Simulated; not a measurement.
## FeNi (Tetrataenite) under changes of volume

One of the cells (11.491 Å³/atom); the others are scaled copies at fixed shape and fractional positions:

```xyz
2
Lattice="2.5330 0.0000 0.0000 0.0000 2.5330 0.0000 0.0000 0.0000 3.5820" Properties=species:S:1:pos:R:3 pbc="T T T"
Ni    1.2665    1.2665    1.7910
Fe    0.0000    0.0000    0.0000
```

| Quantity | Value |
| --- | --- |
| Program | unnamed code |
| Functional | r2SCAN |
| Potentials or basis | all-electron LAPW, scalar-relativistic |
| Cutoff | 298 eV (chosen from the basis error) |
| Basis error allowed | 0.001 eV/atom |
| k mesh | 10 × 10 × 8 |
| Occupations | fermi-dirac, width 0.05 eV |
| Spin | collinear spin, ferromagnetic start |
| Starting moments | [1.0, 3.0] μB |

```csv
volume (Å³/atom),energy over the lowest point (meV/atom),pressure (GPa),moment (μB per cell)
10.802,6.49,6.9,3.50
11.032,0.00,2.1,3.51
11.261,0.10,-2.1,3.51
11.491,?,?,?
11.721,17.18,-9.2,3.53
11.951,32.75,-12.1,3.55
12.181,52.23,-14.7,3.56
```

Task: What does the run at 11.491 Å³/atom give?

Result: Energy over the lowest point 6.07 meV/atom; pressure -5.9 GPa; moment 3.52 μB per cell.

Worked out: A Birch-Murnaghan fit of order 3 (a polynomial in V^(-2/3)) to the other rows has its minimum at 11.14 Å³/atom with B0 = V·E''(V) = 211 GPa and B' = 5.4 at fixed shape and positions, which overstates the stiffness. It gives 6.09 meV/atom at 11.491 Å³/atom, against the run's 6.07, and -dE/dV = -6.0 GPa, against -5.9. A straight line through the other rows of the moment, of slope 0.0435 μB per Å³/atom, gives 3.53 μB, against the run's 3.52.

Energies are extrapolated to zero smearing.

Time and hardware: 7 timed runs behind this (r2SCAN single point; inputs of 2 atoms) took 66 to 77 s of wall time each (median 70 s), on 2 threads of Intel Xeon Platinum 8259CL (Skylake/Cascade Lake). Launch command: `dft run input.yaml --threads 2 --pin off --max-ram 6144MiB --backend cpu --events-out ev --progress --plain --runs-dir out`. The hosts were shared with other jobs. The program was a development build.
